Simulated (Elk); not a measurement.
The cell comes from COD entry 1538737, which wasn't checked; take it as a given geometry.

A run on NdS: DFT, PBE, all-electron APW+lo, Dirac cores, scalar-relativistic bands (Elk 11.2.3 with local patches). The input:

```
tasks
  0
  110
  115
  15

xctype
  20

rgkmax
  8.0

gmaxvr
  16.0

lmaxapw
  10

lmaxo
  7

lmaxi
  3

nrmtscf
  2.0

nempty
  8

epspot
  1e-06

epsengy
  1e-05

maxscl
  60

hmaxvr
  6.0

lradstp
  4

swidth
  0.001

mixtype
  0

beta0
  0.8

reducebf
  0.5

spinpol
  .true.

tforce
  .true.

sppath
  './'

avec
  0.00000000000 5.37627082456 5.37627082456
  5.37627082456 0.00000000000 5.37627082456
  5.37627082456 5.37627082456 0.00000000000

atoms
  2
  'Nd.in'
  1
  0.000000000000 0.000000000000 0.000000000000   0.000 0.000 -0.500
  'S.in'
  1
  0.500000000000 0.500000000000 0.500000000000   0.000 0.000 0.000

ngridk
  9 9 9
```

Sphere radii set in the species files: Nd 2.77, S 2.18 bohr.

Total energy and RMS change of the potential by loop (first and last loops):

```json
{"loop": "1", "E (Ha)": "-9951.571682", "RMS ΔV (Ha)": "–"}
{"loop": "2", "E (Ha)": "-10528.370914", "RMS ΔV (Ha)": "5.55e+00"}
{"loop": "3", "E (Ha)": "-9355.908355", "RMS ΔV (Ha)": "9.99e+00"}
{"loop": "4", "E (Ha)": "-10449.180273", "RMS ΔV (Ha)": "6.85e+00"}
{"loop": "5", "E (Ha)": "-9838.036289", "RMS ΔV (Ha)": "3.40e+00"}
{"loop": "53", "E (Ha)": "-9846.095805", "RMS ΔV (Ha)": "3.30e+00"}
{"loop": "54", "E (Ha)": "-10540.493435", "RMS ΔV (Ha)": "6.08e+00"}
{"loop": "55", "E (Ha)": "-9397.413985", "RMS ΔV (Ha)": "9.27e+00"}
{"loop": "56", "E (Ha)": "-10430.431785", "RMS ΔV (Ha)": "6.46e+00"}
{"loop": "57", "E (Ha)": "-9847.314149", "RMS ΔV (Ha)": "3.28e+00"}
{"loop": "58", "E (Ha)": "-10541.269162", "RMS ΔV (Ha)": "6.09e+00"}
{"loop": "59", "E (Ha)": "-9396.399346", "RMS ΔV (Ha)": "9.29e+00"}
{"loop": "60", "E (Ha)": "-10430.058091", "RMS ΔV (Ha)": "–"}
```

Messages:

```
Warning(linengy): could not find 2 linearisation energies in s.c. loop 3
Warning(rhonorm): total charge density incorrect for s.c. loop 3
 Calculated :    66.49494277
 Required   :    76.00000000
[...]
Warning(linengy): could not find 1 linearisation energies in s.c. loop 60
Warning(rhonorm): total charge density incorrect for s.c. loop 1
 Calculated :    120.0194872
 Required   :    76.00000000
```

Problem. Can this result be used?

Solution. No. The loop stopped after 60 iterations without meeting its targets: with linear mixing, beta0 = 0.8 the potential runs away or oscillates, and any warnings on linearisation energies follow from that.

Timing: the Elk run behind this (2 atoms in its input) lasted 2.7 min of wall time on one thread (processor not recorded).
